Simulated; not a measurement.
Relaxing TiI3

Computed with DFT PBE, scalar-relativistic, plane waves, PAW.

The start is a database structure of TiI3, space group Pmmn (No. 59).

The final relaxation ran on this input, with the default PAW datasets:

```yaml
crystal:
  lattice:
    - [6.4889236424, 0.0, 0.0]
    - [0.0, 13.7463714419, 0.0]
    - [0.0, 0.0, 8.0487246282]
  atoms:
    - { symbol: Ti, position: [0.2224747225, 0.0, 0.750975445] }
    - { symbol: Ti, position: [0.7224747225, 0.5, 0.249024555] }
    - { symbol: Ti, position: [0.2775252775, 0.5, 0.249024555] }
    - { symbol: Ti, position: [0.7775252775, 0.0, 0.750975445] }
    - { symbol: I, position: [0.0, 0.0, 0.0406583798] }
    - { symbol: I, position: [0.5, 0.5, 0.9593416202] }
    - { symbol: I, position: [0.0, 0.3600105097, 0.1113979536] }
    - { symbol: I, position: [0.5, 0.1399894903, 0.8886020464] }
    - { symbol: I, position: [0.5, 0.8600105097, 0.8886020464] }
    - { symbol: I, position: [0.0, 0.6399894903, 0.1113979536] }
    - { symbol: I, position: [0.0, 0.5, 0.5254723594] }
    - { symbol: I, position: [0.5, 0.0, 0.4745276406] }
    - { symbol: I, position: [0.0, 0.8530130559, 0.6057730059] }
    - { symbol: I, position: [0.5, 0.6469869441, 0.3942269941] }
    - { symbol: I, position: [0.5, 0.3530130559, 0.3942269941] }
    - { symbol: I, position: [0.0, 0.1469869441, 0.6057730059] }
basis:
  ecutwfc: 420
kpoints:
  mp_grid: { grid: [6, 4, 6] }
hamiltonian:
  xc: pbe
scf:
  occupations: { method: gaussian, width: 0.01 }
output:
  forces: true
  stress: true
  eigenvalues: true
relax:
  adjacent_minimum: "off"
  f_tol: 0.01
  max_steps: 80
  cell: { stress_tol: 0.05 }
```

Launched as:

```bash
dft run input.yaml --threads 4 --pin off --max-ram 10240MiB --backend cpu --events-out ev --progress --plain --runs-dir out
```

Time: 120 s on 4 threads of Intel(R) Xeon(R) 6975P-C (Granite Rapids) (shared host), peak memory 4.6 GiB.

The program printed at the end:

```
SCF converged after 7 iterations
Free energy (F): -100166.594454 eV
Harris-Foulkes:  -100166.594454 eV  (|F-HF|=2.91e-11)
Internal energy: -100166.594454 eV  (E = F + TS)
E sigma→0 (E₀):  -100166.594454 eV
Fermi energy:    4.730341 eV
--- Per-component energies (eV) ---
  E_band       = -6075.758600
  E_kinetic    = 3344.587917
  E_local      = -37569.088055  (includes V_loc(G=0)·N_el)
  E_nonlocal   = -1055.702646
  E_hartree    = 18454.007337
  E_xc         = -1921.518750
  E_vxc        = -2023.661078  (∫ρ·V_xc dr)
  E_paw        = -61984.547601  (= ΣΔE_a)
  E_vpaw       = -5679.909947  (= ΣTr[D̂ρ^β])
  E_aug_tail   = 0.000383  (compensation charges beyond the density's cutoff)
  E_ewald      = -19434.333039
  E_smearing   =  0.000000  (= −TS)
  E_closure    =  0.000000  (closes the sum)
  Σ components = -100166.594454   (vs F -100166.594454, Δ=0.00e0)
--- Forces (eV/Å), atoms counted from 1 ---
  atom   1  Ti    -0.00451635     0.00000000     0.00093185
  atom   2  Ti    -0.00451635     0.00000000    -0.00093185
  atom   3  Ti     0.00451635     0.00000000    -0.00093185
  atom   4  Ti     0.00451635     0.00000000     0.00093185
  atom   5  I      0.00000000     0.00000000     0.00457031
  atom   6  I      0.00000000     0.00000000    -0.00457031
  atom   7  I      0.00000000     0.00082403     0.00074628
  atom   8  I      0.00000000    -0.00082403    -0.00074628
  atom   9  I      0.00000000     0.00082403    -0.00074628
  atom  10  I      0.00000000    -0.00082403     0.00074628
  atom  11  I      0.00000000     0.00000000    -0.00041840
  atom  12  I      0.00000000     0.00000000     0.00041840
  atom  13  I      0.00000000    -0.00530061    -0.00316645
  atom  14  I      0.00000000     0.00530061     0.00316645
  atom  15  I      0.00000000    -0.00530061     0.00316645
  atom  16  I      0.00000000     0.00530061    -0.00316645
  max |Σ_I F_I| component: 8.67e-19 eV/Å
--- Stress (GPa, compression-positive) ---
       -0.017776       0.000000       0.000000
        0.000000      -0.007203       0.000000
        0.000000       0.000000      -0.006885
  P = ⅓ Tr σ = -0.0106 GPa (-0.106 kbar)
--- Relaxed structure (1 steps of the walk, 1 accepted, 1 SCFs on fresh bases) ---
  F+E_penalty+E_count = -100166.59445374 eV   max|allowed force component| = 5.301e-3 eV/Å   (the final SCF, on the basis selected at the relaxed cell)
  cell:  # Å, volume = 717.9394 Å³
    - [6.488924, 0.0, 0.0]
    - [0.0, 13.746371, 0.0]
    - [0.0, 0.0, 8.048725]
  atoms:
    - { symbol: Ti, position: [0.222475, 0.0, 0.750975] }
    - { symbol: Ti, position: [0.722475, 0.5, 0.249025] }
    - { symbol: Ti, position: [0.277525, 0.5, 0.249025] }
    - { symbol: Ti, position: [0.777525, 0.0, 0.750975] }
    - { symbol: I, position: [0.0, 0.0, 0.040658] }
    - { symbol: I, position: [0.5, 0.5, 0.959342] }
    - { symbol: I, position: [0.0, 0.360011, 0.111398] }
    - { symbol: I, position: [0.5, 0.139989, 0.888602] }
    - { symbol: I, position: [0.5, 0.860011, 0.888602] }
    - { symbol: I, position: [0.0, 0.639989, 0.111398] }
    - { symbol: I, position: [0.0, 0.5, 0.525472] }
    - { symbol: I, position: [0.5, 0.0, 0.474528] }
    - { symbol: I, position: [0.0, 0.853013, 0.605773] }
    - { symbol: I, position: [0.5, 0.646987, 0.394227] }
    - { symbol: I, position: [0.5, 0.353013, 0.394227] }
    - { symbol: I, position: [0.0, 0.146987, 0.605773] }
```

Absolute energies hang on the potentials; compare differences alone.

The result has space group Pmmn (No. 59). Ti has 6 I at 2.74–2.86 Å, 1 Ti at 2.89 Å and 1 Ti at 3.60 Å; I on Wyckoff site a (2 atoms of the primitive cell) has 2 Ti at 2.74 Å; I on Wyckoff site e (4 atoms of the primitive cell) is coordinated by 2 Ti at 2.86 Å; I on Wyckoff site b (2 atoms of the primitive cell) is coordinated by 2 Ti at 2.86 Å.

Against the elements it lies at -0.814 eV/atom. Formation energies are uncorrected and refer to the elements' standard structures at the same level.

Weakly bound directions are ill-defined at this level, which has no dispersion term. Spin–orbit coupling is left out.

Symmetry constrained the relaxation, so the result can be a saddle point.